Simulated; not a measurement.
A plane-wave DFT run (scalar-relativistic PAW potentials unless the input names others): input and command.

```yaml
crystal:
  lattice:
    - [0.0, 3.0044895262, 3.0044895262]
    - [3.0044895262, 0.0, 3.0044895262]
    - [3.0044895262, 3.0044895262, 0.0]
  atoms:
    - { symbol: Pb, position: [0.0, 0.0, 0.0] }
    - { symbol: Se, position: [0.5, 0.5, 0.5] }
basis:
  ecutwfc: 420
kpoints:
  mp_grid: { grid: [10, 10, 10] }
hamiltonian:
  xc: pbe
  dispersion: d3bj
scf:
  occupations: { method: fermi_dirac, width: 0.3 }
  n_extra_bands: 0
  max_iter: 80
output:
  forces: true
  eigenvalues: true
  stress: true
```

```bash
dft run input.yaml --threads 1 --pin off --max-ram 2560MiB --backend cpu --events-out ev --progress --plain --runs-dir out
```

Question: What will the program do with this input?

Answer: The program refuses it, because of too few bands (scf.n_extra_bands: not typed → 0). Also changed, but not at fault: scf.occupations: {"method": "gaussian", "width": 0.01} → {"method": "fermi_dirac", "width": 0.3}. With the sound run's settings it is accepted.

Abridged log:
```
Error: inconsistent input (scf.n_extra_bands, scf.occupations.method): n_bands = 15 leaves no empty band above the 15 bands per channel that the deck's 30 electrons occupy, and the occupations search for the Fermi level (a smearing at a finite width, or tetrahedra): a level found among occupied bands alone can fill a metal as an insulator; raise scf.n_extra_bands until at least 16 bands are solved (omitted, it auto-derives to 20) (see scf.n_extra_bands in the input reference)
```